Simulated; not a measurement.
The calculation used DFT PBE, scalar-relativistic, plane waves, PAW. All cells share a 420 eV cutoff and Γ-centred k meshes spaced at most about 0.3 Å⁻¹ (about 0.25 or finer for metals, 2π included). No spin polarisation.

All energies are static (0 K, no zero-point motion).

Two forms of Sn₄As₃ were relaxed alike.

A.

```
Sn As
1.0
     0.00000    5.04825    5.04825
     5.04825    0.00000    5.04825
     5.04825    5.04825    0.00000
Sn As
4 3
Direct
  0.31302 0.89566 0.89566
  0.89566 0.31302 0.89566
  0.89566 0.89566 0.31302
  0.89566 0.89566 0.89566
  0.50000 0.50000 0.50000
  0.25000 0.25000 0.25000
  0.75000 0.75000 0.75000
```

B.

```
Sn As
1.0
     2.07326    1.19700   12.28392
    -2.07326    1.19700   12.28392
     0.00000   -2.39399   12.28392
Sn As
4 3
Direct
  0.86495 0.86495 0.86495
  0.13505 0.13505 0.13505
  0.71082 0.71082 0.71082
  0.28918 0.28918 0.28918
  0.00000 0.00000 0.00000
  0.57038 0.57038 0.57038
  0.42962 0.42962 0.42962
```

Question: Which form is favoured at zero pressure, and by what margin per atom?

Answer: B is lower, by 1.16 eV/atom. A has space group F-43m (No. 216), 36.8 Å³/atom and no gap on its mesh; B has space group R-3m (No. 166), 26.1 Å³/atom and no gap. Counting As atoms around Sn (those within 1.25 times the shortest such distance or 1.15 times the sum of covalent radii; a slash parts the counts of unlike sites), A has Sn 1 and B has Sn 3/6. The denser one is the lower, and pressure would at first widen the difference. In A, Sn has 1 As at 2.55 Å, 3 Sn at 2.98 Å, 6 As at 4.14–4.26 Å and 3 Sn at 4.16 Å; As on its first site has 12 Sn at 4.26 Å and 8 As at 4.37 Å (long contacts); As on its second site has 12 Sn at 4.14 Å and 4 As at 4.37 Å (long contacts); 1 more site not described. In B, Sn on its first site has 3 As at 2.79 Å and 3 Sn at 3.34 Å; around Sn on its second site lie 3 As at 2.89 Å and 3 As at 3.07 Å; around As on a site of symmetry -3m lie 6 Sn at 2.89 Å; 1 more site not described. Origin: A, invented; B, reached from a cell as deposited in COD, among other starts.

In F-43m, R-3m an odd number of electrons in the primitive cell allows no gap without spin; a larger cell or a magnetic state could open one. Cells relaxed within their symmetry can be saddle points.
